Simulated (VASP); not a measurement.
Crystal: Cu3N.

```
CELL_PARAMETERS angstrom
3.80700 0.00000 0.00000
0.00000 3.80700 0.00000
0.00000 0.00000 3.80700
ATOMIC_POSITIONS crystal
Cu 0.00000 0.00000 0.50000
Cu 0.00000 0.50000 0.00000
Cu 0.50000 0.00000 0.00000
N 0.00000 0.00000 0.00000
```

Base run:

```yaml
Program: VASP 6.6.1
Functional: PBEsol
Potentials_or_basis: VASP PAW PBE potentials, release 64 (Cu, N)
Cutoff: 520 eV
k_mesh: 8 × 8 × 8
Occupations: gaussian, width 0.02 eV
Spin: no spin polarisation
```

Its results: band gap on the k mesh 0.14 eV, indirect (least direct gap 0.68 eV); pressure -3.5 GPa.

The run is repeated on the same cell with these changes: functional from PBEsol to r2SCAN. What comes out?

Band gap on the k mesh 0.30 eV, indirect (least direct gap 0.88 eV); pressure -1.2 GPa.

r2SCAN gives the wider gap, since meta-GGAs in the generalised Kohn-Sham scheme recover part of the derivative discontinuity.

Caveats: the PAW data sets were made with another functional, which shifts forces and pressure a little.

Wall time of the runs with 4 atoms in the input: PBEsol band structure, 40 s; r2SCAN band structure, 2.4 min. They ran on one MPI rank of Intel Xeon 6975P-C (Granite Rapids). The times give a sense of scale, and aren't a controlled comparison. The hosts were shared with other jobs, which can slow a run.
